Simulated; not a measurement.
# MgAu: the change of energy less free atoms and pressure with volume scale

All results are calculated. Periodic Kohn-Sham DFT of a crystal at fixed atoms, scaled to volume_scale times the given cell; pressure positive in compression, energy less spherical unpolarised free atoms, largest_vzz the field gradient of largest size among the nuclei.

The cell before it is scaled or strained (space group Pm-3m, No. 221):
```
CELL_PARAMETERS angstrom
3.27350 0.00000 0.00000
0.00000 3.27350 0.00000
0.00000 0.00000 3.27350
ATOMIC_POSITIONS crystal
Mg 0.50000 0.50000 0.50000
Au 0.00000 0.00000 0.00000
```

Settings of every row: method all-electron LAPW; functional PBE; relativity scalar; k mesh 12x12x12; filling fermi-dirac; smearing width 0.08 eV; basis error target 0.25 meV/atom; nucleus gaussian.

Atom start moment: 0 on all atoms.

Limits: no spin-orbit coupling on heavy atoms; the cell comes from a prototype or a list of computed structures and needn't be the stable phase.

| row | volume scale | V (Å³/atom) | energy less free atoms (eV/atom) | pressure (GPa) |
| --- | --- | --- | --- | --- |
| 1 | 0.96 | 16.838 | -2.9501 | 6.801 |
| 2 | 0.98 | 17.188 | -2.9626 | 4.577 |
| 3 | 1 | 17.54 | -2.9704 | 2.592 |
| 4 | 1.02 | 17.89 | ? | ? |
| 5 | 1.04 | 18.241 | -2.9741 | -0.765 |

Question: what energy less free atoms and pressure should row 4 give?

Worked fit of energy less free atoms. Take u = (V_r/V)^(2/3) − 1 with V_r = 17.364 Å³ an atom, which is twice the finite (Eulerian) strain; such expansions in the strain, on which the Birch-Murnaghan equation of state is built, carry the rest volume and the bulk modulus. The shown rows have u = 0.02072, 0.00681, -0.0067, -0.03231. Least squares give energy less free atoms = −2.96704 + 0.5829 × u + 11.286 × u² eV/atom; a straight line predicts inner rows, each left out in turn, worse (root mean square 0.005 against 0.0001 eV/atom). The rows lie off it by 0.0000, -0.0001, 0.0000, 0.0000. Its lowest point lies at u = -0.0258, or V = 18.06 Å³ an atom, and the curvature there gives the bulk modulus at fixed shape and fractions, B = (4/9)(1 + u)² E″(u)/V = 84.5 GPa. The withheld row has u = -0.0197, so the fit gives −2.96704 + 0.5829 × (-0.0197) + 11.286 × (-0.0197)² = -2.9741 eV/atom.

The calculation gave -2.9741 eV/atom. The fit meets it to the printed digit.

Worked fit of pressure. Take u = (V_r/V)^(2/3) − 1 with V_r = 17.364 Å³ an atom, which is twice the finite (Eulerian) strain; such expansions in the strain, on which the Birch-Murnaghan equation of state is built, carry the rest volume and the bulk modulus. The shown rows have u = 0.02072, 0.00681, -0.0067, -0.03231. Least squares give pressure = 3.5575 + 147.582 × u + 427.87 × u² GPa; a straight line predicts inner rows, each left out in turn, worse (root mean square 0.19 against 0.011 GPa). The rows lie off it by 0.002, -0.005, 0.004, -0.001 (root mean square 0.0034 GPa). The pressure vanishes at u = -0.0261, or V = 18.07 Å³ an atom, and there the bulk modulus at fixed shape and fractions is B = −V dP/dV = (2/3)(1 + u) dP/du = 81.3 GPa. The withheld row has u = -0.0197, so the fit gives 3.5575 + 147.582 × (-0.0197) + 427.87 × (-0.0197)² = 0.816 GPa.

The calculation gave 0.818 GPa. The fit lies 0.002 GPa (0.026 % of the column's range) below it; its largest miss of a shown row is 0.005 GPa.

Time and hardware: 5 timed runs behind this (inputs of 2 atoms) needed 28 to 38 s of wall time each (median 32 s), on one thread of Arm Neoverse V1. Launch command: `dft run input.yaml --threads 1 --pin off --max-ram 2048MiB --backend cpu --events-out ev --progress --plain --runs-dir out`. The hosts were shared, so the times are rough. The program was a development build.
